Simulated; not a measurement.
# NiSe: relaxation and properties, part 2 of 3

The task, for NiSe: relax cell and atoms, compute bands, density of states and charges and compare with the cell as listed.

DFT PBE, scalar-relativistic, plane waves, PAW.

### Step 3. The relaxation

input.yaml reads:

```yaml
crystal:
  lattice:
    - [4.9729293444, 2.8711220957, 1.1053224391]
    - [-4.9729293444, 2.8711220957, 1.1053224391]
    - [0.0, -5.7422441913, 1.1053224391]
  atoms:
    - { symbol: Ni, position: [0.73745072, 0.99279585, 0.99279585] }
    - { symbol: Ni, position: [0.99279585, 0.99279585, 0.73745072] }
    - { symbol: Ni, position: [0.99279585, 0.73745072, 0.99279585] }
    - { symbol: Se, position: [0.61414697, 0.27540631, 0.27540631] }
    - { symbol: Se, position: [0.27540631, 0.27540631, 0.61414697] }
    - { symbol: Se, position: [0.27540631, 0.61414697, 0.27540631] }
basis:
  ecutwfc: 420
kpoints:
  mp_grid: { grid: [12, 12, 12] }
hamiltonian:
  xc: pbe
scf:
  occupations: { method: gaussian, width: 0.1 }
output:
  forces: true
  stress: true
  eigenvalues: true
  write_density: true
  write_potential: true
  elf: true
  volumetric_format: npy
relax:
  adjacent_minimum: "off"
  f_tol: 0.005
  max_steps: 80
  cell: { stress_tol: 0.05 }
```

Started as:

```console
dft run input.yaml --threads 1 --pin off --max-ram 2560MiB --backend cpu --events-out ev --progress --plain --runs-dir out
```

The program printed:

```text
Warning: RAYON_NUM_THREADS=1 ignored (pool sized by the plan → 1); use --threads N
Engine: dft, aarch64-unknown-linux-gnu
Pseudopotentials: kind: paw
Pseudopotential: Ni, paw, valence charge 18, recommended cutoff 420 eV (normal), Ni.paw
Pseudopotential: Se, paw, valence charge 16, recommended cutoff 420 eV (normal), Se.paw
Functional definition: PBE
  parameter kappa = 0.804
  parameter beta = 0.06672455060314922
  exchange = pbe_x(kappa = kappa, mu = beta*pi^2/3)
  correlation = pbe_c(beta = beta)
Crystal: 6 atoms, lattice volume = 94.690 Å³
Basis set: ecut = 420 eV, 1857 PW (Γ), exchange–correlation on 80×80×80 points (8 copies of the dense FFT grid, shifted against one another)
Bands: 62, of which v1, the nominal top of the filled ones, is band 51 counted from 1 (50 counted from 0)
Symmetry: 6 space group operations
Space group: R3m (ITA 160), of the structure as read, at distance tolerance 4.6e-5 Å
k-points: 189 of 1728 (time reversal used)
Non-local potential: Ni, projectors of the file, l = 0: 3, l = 1: 2, l = 2: 3, l = 3: 1
Non-local potential: Se, projectors of the file, l = 0: 2, l = 1: 2, l = 2: 3, l = 3: 1
PAW form: soft (Blöchl's): semilocal exchange-correlation on the pseudo side does not see the compensation charge
PAW one-centre angular grid: Ni, 590 points (default); XC on 64 Gauss nodes
PAW one-centre angular grid: Se, 590 points (default); XC on 64 Gauss nodes
Initial density: superposition of atomic densities (neutral atoms: chi_scale 0, normalization atom), corrected by the library's trained network
Initial wavefunctions: pseudopotential atomic-orbital guess
Functional: x = pbe(κ = 0.804, μ = 0.2195149727645171), c = pbe(β = 0.06672455060314922)
SCF iter   1: F=—  HF=-33928.096608 eV  |F-HF|=—  |Δ(HF+E_count)|=         —  Δρ=4.83e-3  dr2=1.14e-2  ethr=1.77e-3  ⟨swp⟩=5.1  Hψ=40640  notcnv=0  defer=86
preconditioner: auto → LDOS  [metal: Δε(μ)=0.008 eV  Ē_g=9.264 eV  σ=0.100 eV  W_gap=0.05  n_scr=42 (ndim 8)  ℏωp=26.4 eV  f_vac=0.025  D(μ)=3.30/eV (n_scr^D=24)  β→1.0]
SCF iter   2: F=—  HF=-33928.096722 eV  |F-HF|=—  |Δ(HF+E_count)|=   1.14e-4  Δρ=3.04e-3  dr2=5.95e-3  ethr=1.12e-5  ⟨swp⟩=2.0  Hψ=23828  notcnv=0  defer=429
SCF iter   3: F=—  HF=-33928.095096 eV  |F-HF|=—  |Δ(HF+E_count)|=   1.63e-3  Δρ=6.60e-4  dr2=5.01e-4  ethr=5.83e-6  ⟨swp⟩=2.0  Hψ=15185  notcnv=0  defer=429
SCF iter   4: F=—  HF=-33928.095030 eV  |F-HF|=—  |Δ(HF+E_count)|=   6.53e-5  Δρ=2.11e-4  dr2=2.42e-5  ethr=4.92e-7  ⟨swp⟩=2.0  Hψ=14915  notcnv=0  defer=429
SCF iter   5: F=—  HF=-33928.095030 eV  |F-HF|=—  |Δ(HF+E_count)|=   2.45e-7  Δρ=4.49e-5  dr2=1.49e-6  ethr=2.37e-8  ⟨swp⟩=2.0  Hψ=14635  notcnv=0  defer=429
SCF iter   6: F=—  HF=-33928.095030 eV  |F-HF|=—  |Δ(HF+E_count)|=   1.99e-7  Δρ=3.06e-5  dr2=6.00e-7  ethr=1.46e-9  ⟨swp⟩=2.0  Hψ=20232  notcnv=0  defer=429
SCF iter   7: F=-33928.095030 eV  HF=-33928.095030 eV  |F-HF|=3.81e-8  |Δ(HF+E_count)|=   1.48e-9  Δρ=8.90e-6  dr2=5.06e-8  ethr=9.80e-11  ⟨swp⟩=11.8  Hψ=90339  notcnv=0
SCF 1 converged in 7 iterations: F = -33928.095030 eV  dr2 = 5.06e-8
relax step   1: F+E_penalty+E_count = -33928.09503021 eV  Δ(F+E_penalty+E_count) = +0.000e0 eV  max|allowed force component| = 1.510e-1 eV/Å  Δτ_max = 0.0000 Å  P = +2.739 GPa  Ω = 94.690 Å³  (7 SCF iters, dr2 threshold 1.00e-7 eV, accepted)
Crystal: 6 atoms, lattice volume = 96.154 Å³
Basis set: ecut = 420 eV, 1911 PW (Γ), exchange–correlation on 80×80×80 points (8 copies of the dense FFT grid, shifted against one another)
Initial density: handed on by an earlier stage of this run
Initial wavefunctions: those handed on with the density
iter 1 solved again at ethr=2.19e-5 eV; its pass at ethr=3.10e-3 eV (dr2=2.24e-2 eV) is discarded
SCF iter   1: F=—  HF=-33928.114979 eV  |F-HF|=—  |Δ(HF+E_count)|=         —  Δρ=4.02e-3  dr2=2.16e-2  ethr=2.19e-5  ⟨swp⟩=1.3  Hψ=46973  notcnv=0
preconditioner: auto → LDOS  [metal: Δε(μ)=0.016 eV  Ē_g=9.158 eV  σ=0.100 eV  W_gap=0.09  n_scr=42 (ndim 8)  ℏωp=26.2 eV  f_vac=0.029  D(μ)=3.40/eV (n_scr^D=30)  β→1.0]
SCF iter   2: F=—  HF=-33928.112931 eV  |F-HF|=—  |Δ(HF+E_count)|=   2.05e-3  Δρ=1.72e-3  dr2=5.15e-3  ethr=2.12e-5  ⟨swp⟩=2.0  Hψ=16957  notcnv=0
SCF iter   3: F=—  HF=-33928.111922 eV  |F-HF|=—  |Δ(HF+E_count)|=   1.01e-3  Δρ=3.59e-4  dr2=4.01e-4  ethr=5.05e-6  ⟨swp⟩=2.0  Hψ=15636  notcnv=0
SCF iter   4: F=—  HF=-33928.111823 eV  |F-HF|=—  |Δ(HF+E_count)|=   9.87e-5  Δρ=2.09e-4  dr2=2.47e-5  ethr=3.93e-7  ⟨swp⟩=2.0  Hψ=15647  notcnv=0
SCF iter   5: F=—  HF=-33928.111821 eV  |F-HF|=—  |Δ(HF+E_count)|=   1.95e-6  Δρ=9.02e-5  dr2=4.30e-6  ethr=2.42e-8  ⟨swp⟩=2.0  Hψ=17381  notcnv=0
SCF iter   6: F=—  HF=-33928.111822 eV  |F-HF|=—  |Δ(HF+E_count)|=   6.79e-7  Δρ=3.34e-5  dr2=6.93e-7  ethr=4.22e-9  ⟨swp⟩=1.1  Hψ=11750  notcnv=0
SCF iter   7: F=-33928.111822 eV  HF=-33928.111822 eV  |F-HF|=1.23e-8  |Δ(HF+E_count)|=   5.17e-8  Δρ=5.50e-6  dr2=2.07e-8  ethr=5.88e-10  ⟨swp⟩=8.8  Hψ=77291  notcnv=0
SCF 2 converged in 7 iterations: F = -33928.111822 eV  dr2 = 2.07e-8
relax step   2: F+E_penalty+E_count = -33928.11182204 eV  Δ(F+E_penalty+E_count) = -1.679e-2 eV  max|allowed force component| = 7.161e-2 eV/Å  Δτ_max = 0.0025 Å  P = +0.851 GPa  Ω = 96.154 Å³  energy of the carried Pulay correction = -2.892e-4 eV  (7 SCF iters, dr2 threshold 6.00e-7 eV, accepted)
Crystal: 6 atoms, lattice volume = 96.786 Å³
iter 1 solved again at ethr=4.11e-6 eV; its pass at ethr=3.10e-3 eV (dr2=4.19e-3 eV) is discarded
SCF iter   1: F=—  HF=-33928.114678 eV  |F-HF|=—  |Δ(HF+E_count)|=         —  Δρ=1.79e-3  dr2=4.26e-3  ethr=4.11e-6  ⟨swp⟩=2.0  Hψ=46802  notcnv=0
preconditioner: auto → LDOS  [metal: Δε(μ)=0.015 eV  Ē_g=9.122 eV  σ=0.100 eV  W_gap=0.08  n_scr=42 (ndim 8)  ℏωp=26.2 eV  f_vac=0.029  D(μ)=3.41/eV (n_scr^D=30)  β→1.0]
SCF iter   2: F=—  HF=-33928.114295 eV  |F-HF|=—  |Δ(HF+E_count)|=   3.83e-4  Δρ=8.18e-4  dr2=1.20e-3  ethr=4.11e-6  ⟨swp⟩=2.0  Hψ=15634  notcnv=0
SCF iter   3: F=—  HF=-33928.114038 eV  |F-HF|=—  |Δ(HF+E_count)|=   2.57e-4  Δρ=2.08e-4  dr2=1.32e-4  ethr=1.18e-6  ⟨swp⟩=2.0  Hψ=15638  notcnv=0
SCF iter   4: F=—  HF=-33928.113991 eV  |F-HF|=—  |Δ(HF+E_count)|=   4.63e-5  Δρ=1.02e-4  dr2=6.42e-6  ethr=1.29e-7  ⟨swp⟩=2.0  Hψ=15629  notcnv=0
SCF iter   5: F=—  HF=-33928.113991 eV  |F-HF|=—  |Δ(HF+E_count)|=   3.56e-7  Δρ=3.87e-5  dr2=7.75e-7  ethr=6.29e-9  ⟨swp⟩=2.0  Hψ=14732  notcnv=0
SCF iter   6: F=-33928.113991 eV  HF=-33928.113991 eV  |F-HF|=1.04e-7  |Δ(HF+E_count)|=   1.08e-7  Δρ=1.72e-5  dr2=1.69e-7  ethr=5.88e-10  ⟨swp⟩=9.1  Hψ=80542  notcnv=0
SCF 3 converged in 6 iterations: F = -33928.113991 eV  dr2 = 1.69e-7
relax step   3: F+E_penalty+E_count = -33928.11399087 eV  Δ(F+E_penalty+E_count) = -2.169e-3 eV  max|allowed force component| = 1.512e-2 eV/Å  Δτ_max = 0.0032 Å  P = +0.025 GPa  Ω = 96.786 Å³  energy of the carried Pulay correction = -4.126e-4 eV  (6 SCF iters, dr2 threshold 6.00e-7 eV, accepted)
Crystal: 6 atoms, lattice volume = 96.816 Å³
iter 1 solved again at ethr=1.59e-7 eV; its pass at ethr=3.10e-3 eV (dr2=1.62e-4 eV) is discarded
SCF iter   1: F=—  HF=-33928.114070 eV  |F-HF|=—  |Δ(HF+E_count)|=         —  Δρ=3.34e-4  dr2=1.61e-4  ethr=1.59e-7  ⟨swp⟩=2.0  Hψ=45528  notcnv=0
preconditioner: auto → LDOS  [metal: Δε(μ)=0.013 eV  Ē_g=9.126 eV  σ=0.100 eV  W_gap=0.07  n_scr=42 (ndim 8)  ℏωp=26.1 eV  f_vac=0.028  D(μ)=3.39/eV (n_scr^D=30)  β→1.0]
SCF iter   2: F=—  HF=-33928.114118 eV  |F-HF|=—  |Δ(HF+E_count)|=   4.81e-5  Δρ=3.12e-4  dr2=2.87e-4  ethr=1.58e-7  ⟨swp⟩=2.0  Hψ=19743  notcnv=0
SCF iter   3: F=—  HF=-33928.114040 eV  |F-HF|=—  |Δ(HF+E_count)|=   7.76e-5  Δρ=9.00e-5  dr2=2.33e-5  ethr=1.58e-7  ⟨swp⟩=2.0  Hψ=15626  notcnv=0
SCF iter   4: F=—  HF=-33928.114029 eV  |F-HF|=—  |Δ(HF+E_count)|=   1.10e-5  Δρ=3.87e-5  dr2=7.81e-7  ethr=2.29e-8  ⟨swp⟩=2.0  Hψ=15626  notcnv=0
SCF iter   5: F=—  HF=-33928.114024 eV  |F-HF|=—  |Δ(HF+E_count)|=   5.73e-6  Δρ=3.47e-6  dr2=3.00e-9  ethr=1.40e-11  ⟨swp⟩=7.1  Hψ=82365  notcnv=0
SCF iter   6: F=-33928.114024 eV  HF=-33928.114024 eV  |F-HF|=4.80e-10  |Δ(HF+E_count)|=   3.35e-9  Δρ=9.92e-7  dr2=6.71e-10  ethr=2.95e-12  ⟨swp⟩=5.0  Hψ=68008  notcnv=0
SCF 4 converged in 6 iterations: F = -33928.114024 eV  dr2 = 6.71e-10
relax step   4: F+E_penalty+E_count = -33928.11402359 eV  Δ(F+E_penalty+E_count) = -3.272e-5 eV  max|allowed force component| = 4.215e-3 eV/Å  Δτ_max = 0.0012 Å  P = -0.014 GPa  Ω = 96.816 Å³  energy of the carried Pulay correction = -4.184e-4 eV  (6 SCF iters, dr2 threshold 1.43e-8 eV, accepted)
Initial wavefunctions: pseudopotential atomic-orbital guess (no wavefunctions were taken with the density)
iter 1 solved again at ethr=2.12e-7 eV; its pass at ethr=3.10e-3 eV (dr2=2.17e-4 eV) is discarded
SCF iter   1: F=—  HF=-33928.110221 eV  |F-HF|=—  |Δ(HF+E_count)|=         —  Δρ=7.49e-4  dr2=1.21e-5  ethr=2.12e-7  ⟨swp⟩=3.1  Hψ=71547  notcnv=0
preconditioner: auto → LDOS  [metal: Δε(μ)=0.013 eV  Ē_g=9.127 eV  σ=0.100 eV  W_gap=0.07  n_scr=42 (ndim 8)  ℏωp=26.1 eV  f_vac=0.028  D(μ)=3.39/eV (n_scr^D=30)  β→1.0]
SCF iter   2: F=—  HF=-33928.114394 eV  |F-HF|=—  |Δ(HF+E_count)|=   4.17e-3  Δρ=7.50e-5  dr2=3.83e-6  ethr=1.18e-8  ⟨swp⟩=2.0  Hψ=16485  notcnv=0
SCF iter   3: F=—  HF=-33928.114397 eV  |F-HF|=—  |Δ(HF+E_count)|=   2.50e-6  Δρ=7.01e-5  dr2=2.75e-6  ethr=3.76e-9  ⟨swp⟩=2.0  Hψ=20841  notcnv=0
SCF iter   4: F=—  HF=-33928.114396 eV  |F-HF|=—  |Δ(HF+E_count)|=   5.29e-7  Δρ=9.87e-6  dr2=5.49e-8  ethr=2.69e-9  ⟨swp⟩=2.0  Hψ=15103  notcnv=0
SCF iter   5: F=—  HF=-33928.114396 eV  |F-HF|=—  |Δ(HF+E_count)|=  9.46e-11  Δρ=1.93e-6  dr2=4.99e-9  ethr=5.39e-11  ⟨swp⟩=2.0  Hψ=15338  notcnv=0
SCF iter   6: F=—  HF=-33928.114396 eV  |F-HF|=—  |Δ(HF+E_count)|=  7.28e-10  Δρ=4.50e-7  dr2=1.15e-10  ethr=4.90e-12  ⟨swp⟩=2.0  Hψ=17713  notcnv=0
SCF iter   7: F=-33928.114396 eV  HF=-33928.114396 eV  |F-HF|=7.28e-12  |Δ(HF+E_count)|=  1.31e-10  Δρ=1.05e-7  dr2=1.04e-11  ethr=1.00e-12  ⟨swp⟩=6.7  Hψ=60484  notcnv=0
SCF 5 converged in 7 iterations: F = -33928.114396 eV  dr2 = 1.04e-11
relax step   5: F+E_penalty+E_count = -33928.11439604 eV  Δ(F+E_penalty+E_count) = -3.725e-4 eV  max|allowed force component| = 4.174e-3 eV/Å  Δτ_max = 0.0000 Å  P = -0.019 GPa  Ω = 96.816 Å³  stress off target by 1.94e-2 GPa  SCF on the basis re-selected at this cell (its energy is not comparable with the rows above)  (7 SCF iters)
basis re-selected at this cell: Δ(F+E_penalty+E_count) = -3.725e-4 eV, ΔP = -0.006 GPa vs the last step (what re-selecting the basis moved, of the pressure what is left beyond the Pulay correction that the steps carried, after the strain that the cell walked since its last selection, with what the two solves' SCF thresholds leave and, on support functions, any second-order correction that the steps lacked; it is no measure of the basis error at this ecutwfc). This SCF's stress stands 1.94e-2 GPa from its target on what of the cell is left free (relax.cell.stress_tol is 5.00e-2 GPa) and its largest allowed force component is 4.17e-3 eV/Å (relax.f_tol is 5.00e-3 eV/Å): within both
SCF converged after 7 iterations
Free energy (F): -33928.114396 eV
Harris-Foulkes:  -33928.114396 eV  (|F-HF|=7.28e-12)
Internal energy: -33928.097462 eV  (E = F + TS)
E sigma→0 (E₀):  -33928.105929 eV
Entropy (-TS):   -0.016934 eV (-2.822 meV/atom)
Fermi energy:    13.267126 eV
--- Per-component energies (eV) ---
  E_band       = -2073.290521
  E_kinetic    = 1205.684546
  E_local      = -19299.977075  (includes V_loc(G=0)·N_el)
  E_nonlocal   = 138.371026
  E_hartree    = 8725.553636
  E_xc         = -565.788254
  E_vxc        = -621.295556  (∫ρ·V_xc dr)
  E_paw        = -10638.717466  (= ΣΔE_a)
  E_vpaw       = -947.180313  (= ΣTr[D̂ρ^β])
  E_aug_tail   = -0.000240  (compensation charges beyond the density's cutoff)
  E_ewald      = -13493.223635
  E_smearing   = -0.016934  (= −TS)
  E_closure    = -0.000000  (closes the sum)
  Σ components = -33928.114396   (vs F -33928.114396, Δ=0.00e0)
--- Forces (eV/Å), atoms counted from 1 ---
  atom   1  Ni    -0.00220797    -0.00127477     0.00024538
  atom   2  Ni     0.00000000     0.00254954     0.00024538
  atom   3  Ni     0.00220797    -0.00127477     0.00024538
  atom   4  Se     0.00361505     0.00208715    -0.00024371
  atom   5  Se    -0.00000000    -0.00417431    -0.00024371
  atom   6  Se    -0.00361505     0.00208715    -0.00024371
  max |Σ_I F_I| component: 5.00e-6 eV/Å
--- Stress (GPa, compression-positive) ---
       -0.019383       0.000000       0.000000
        0.000000      -0.019383       0.000000
       -0.000000       0.000000      -0.018596
  P = ⅓ Tr σ = -0.0191 GPa (-0.191 kbar)
--- Band table (eV; the first three rows and the last of 189) ---
  k-point 0: bands = ["-90.0761", "-90.0705", "-90.0705", "-50.5618", "-50.5618", "-50.5452", "-50.5403", "-50.5391", "-50.5391", "-50.3996", "-50.3504", "-50.3504", "-35.2246", "-35.2241", "-35.2241", "-35.2218", "-35.2215", "-35.2215", "-35.2158", "-35.2158", "-35.2149", "-35.2073", "-35.2073", "-35.2068", "-35.2062", "-35.2061", "-35.2061", "-2.1680", "-0.3407", "-0.3407", "7.2013", "7.2013", "7.2809", "8.2352", "9.5750", "9.5750", "10.0301", "10.0301", "10.0527", "10.3078", "10.9612", "11.3018", "11.3018", "11.3289", "11.6419", "11.6419", "11.8797", "11.8797", "12.5307", "13.1038", "14.1244", "14.1244", "14.2908", "14.2908", "16.3866", "19.3094", "19.3094", "20.7229", "21.4980", "21.7521", "21.7521", "22.4952"]
  k-point 1: bands = ["-90.0761", "-90.0705", "-90.0705", "-50.5618", "-50.5618", "-50.5454", "-50.5403", "-50.5393", "-50.5393", "-50.3996", "-50.3503", "-50.3503", "-35.2245", "-35.2241", "-35.2241", "-35.2218", "-35.2214", "-35.2214", "-35.2158", "-35.2158", "-35.2149", "-35.2073", "-35.2073", "-35.2068", "-35.2062", "-35.2060", "-35.2060", "-2.0940", "-0.3157", "-0.3091", "7.1200", "7.2409", "7.5023", "8.3264", "9.4274", "9.4391", "9.8541", "9.9804", "10.0314", "10.2994", "10.9556", "11.3274", "11.3507", "11.3772", "11.6176", "11.6244", "11.8700", "11.8901", "12.5605", "12.8067", "13.5830", "13.6309", "14.4695", "14.4921", "16.9681", "19.8344", "19.8701", "20.0865", "21.0681", "21.2777", "21.7810", "22.5031"]
  k-point 2: bands = ["-90.0761", "-90.0705", "-90.0705", "-50.5617", "-50.5617", "-50.5461", "-50.5402", "-50.5399", "-50.5399", "-50.3996", "-50.3503", "-50.3503", "-35.2243", "-35.2239", "-35.2239", "-35.2217", "-35.2212", "-35.2212", "-35.2159", "-35.2159", "-35.2150", "-35.2074", "-35.2074", "-35.2068", "-35.2061", "-35.2059", "-35.2058", "-1.8792", "-0.2463", "-0.2198", "7.1345", "7.3665", "7.8667", "8.5517", "9.0023", "9.1003", "9.1792", "9.8610", "10.0216", "10.3504", "10.9755", "11.3553", "11.4265", "11.4955", "11.5753", "11.5997", "11.8488", "11.9252", "12.4147", "12.6487", "12.9469", "12.9880", "14.4700", "14.5662", "18.0209", "18.8543", "19.5374", "20.1169", "21.3948", "21.6097", "22.2382", "22.3652"]
  k-point 188: bands = ["-90.0760", "-90.0704", "-90.0704", "-50.5615", "-50.5615", "-50.5486", "-50.5423", "-50.5423", "-50.5399", "-50.3993", "-50.3502", "-50.3502", "-35.2244", "-35.2236", "-35.2236", "-35.2209", "-35.2198", "-35.2198", "-35.2159", "-35.2159", "-35.2158", "-35.2078", "-35.2078", "-35.2063", "-35.2056", "-35.2051", "-35.2051", "-0.1741", "-0.1741", "-0.1513", "6.3846", "6.9274", "6.9274", "8.1464", "8.7131", "8.7131", "9.6762", "9.6762", "9.8182", "10.6399", "11.1108", "11.2786", "11.2786", "11.5980", "11.5980", "11.6592", "11.8271", "11.8271", "12.0518", "12.5406", "12.5406", "13.5469", "13.5469", "14.8153", "16.5376", "18.0547", "18.0547", "19.8549", "19.8549", "19.9387", "21.0852", "21.1887"]
--- Relaxed structure (4 steps of the walk, 4 accepted, 1 SCFs on fresh bases) ---
  F+E_penalty+E_count = -33928.11439604 eV   max|allowed force component| = 4.174e-3 eV/Å   (the final SCF, on the basis selected at the relaxed cell)
  cell:  # Å, volume = 96.8155 Å³
    - [5.009076492922023, 2.891991661596752, 1.1138815016188452]
    - [-5.009076492922023, 2.891991661596752, 1.1138815016188452]
    - [-1.2136418437245348e-21, -5.783983323143118, 1.113881501749667]
  atoms:
    - { symbol: Ni, position: [0.7367112325028389, 0.9930521537506617, 0.9930521537506616] }
    - { symbol: Ni, position: [0.9930521537506618, 0.9930521537506618, 0.736711232502839] }
    - { symbol: Ni, position: [0.9930521537506617, 0.7367112325028389, 0.9930521537506616] }
    - { symbol: Se, position: [0.6144320683096434, 0.2753772008430971, 0.27537720084309697] }
    - { symbol: Se, position: [0.2753772008430971, 0.2753772008430971, 0.6144320683096431] }
    - { symbol: Se, position: [0.2753772008430971, 0.6144320683096434, 0.27537720084309697] }
```

It took 12 min on 1 thread of Arm Neoverse V2, shared host; peak memory 0.99 GiB.

Relaxation path:

| step | energy from step 1 (eV/cell) | largest force component (eV/Å) | pressure (GPa) | volume (Å³) |
| --- | --- | --- | --- | --- |
| 1 | 0.0000 | 0.1510 | 2.74 | 94.69 |
| 2 | -0.0168 | 0.0716 | 0.85 | 96.15 |
| 3 | -0.0190 | 0.0151 | 0.02 | 96.79 |
| 4 | -0.0190 | 0.0042 | -0.01 | 96.82 |
| 5 | -0.0194 | 0.0042 | -0.02 | 96.82 |

Step 1 is the start. Step 5 repeats the geometry before it on a plane-wave basis chosen anew for that cell, so its energy need not be comparable with the rows above.

Lengths and angles in the start's conventional setting:

|  | before | after | change |
| --- | --- | --- | --- |
| a (Å) | 9.946 | 10.018 | +0.7 % |
| b (Å) | 9.946 | 10.018 | +0.7 % |
| c (Å) | 3.316 | 3.342 | +0.8 % |
| volume (Å³/atom) | 15.78 | 16.14 | +2.2 % |
| shortest distance (Å) | 2.371 | 2.391 | +0.9 % |
| space group (0.01 Å) | R3m | R3m | same |

Forces and stress were held to the start's 6 operations: a distortion of lower symmetry was not tested.

The maps below are laid out on this run's own conventional cell (a, b, c = 10.018, 10.018, 3.342 Å).

Density in a lattice plane of the grid's cell (edges 10.02 and 3.34 Å, at 0.107 of the third edge), which holds Se.

Values in e/Å³, 6 rows by 12 columns:
```
 0.94  2.75  0.26  0.14  0.06  0.16  2.18  6.87  0.31  0.06  0.11  0.22
 0.34  0.38  0.51  0.55  0.13  0.18  3.79 15.45  0.35  0.09  0.41  0.60
 0.31  0.20  2.04  7.44  0.34  0.17  0.68  0.98  0.25  0.19  2.70  6.07
 0.34  0.21  3.54 16.73  0.44  0.18  0.22  0.23  0.19  0.26  5.12 13.36
 0.37  0.36  0.73  0.98  0.24  0.16  0.17  0.17  0.17  0.18  0.67  0.97
 0.85  2.31  0.31  0.20  0.09  0.14  0.46  0.57  0.20  0.08  0.16  0.28
```
Columns run along the first of these edges and rows up along the second, over one cell in 12 and 6 even steps from the bottom left corner. Atoms in the plane (fractional): Se at (0.23, 0.39), Se at (0.55, 0.72), Se at (0.89, 0.39).

ELF in the same plane.

Ten even steps from ' ' (0.05) to '@' (0.78):
```
::--::..::::..      ++@@@@++##@@%%::    ..::::..
::....--%%@@@@##--  ==@@%%::==@@%%::  ++%%@@@@**
++..::##@@++**@@##::::##@@@@@@%%++..==@@@@++##@@
**..--%%%%::==@@%%--..::--====--....++@@%%::==@@
--....++@@@@@@%%**::....::::::......--##@@@@@@%%
..--::..--==--::....::**@@@@@@%%==..  ..--====::
```
Columns run along the first of these edges and rows up along the second, over one cell in 24 and 6 even steps from the bottom left corner. Atoms in the plane (fractional): Se at (0.23, 0.39), Se at (0.55, 0.72), Se at (0.89, 0.39).

Both are smooth fields of the valence electrons: close to the nuclei they are not physical.

The highest ELF values outside the cores: 0.82 on the Se–Ni line, 0.9 Å from Se.

(Continued in part 3 of 3.)
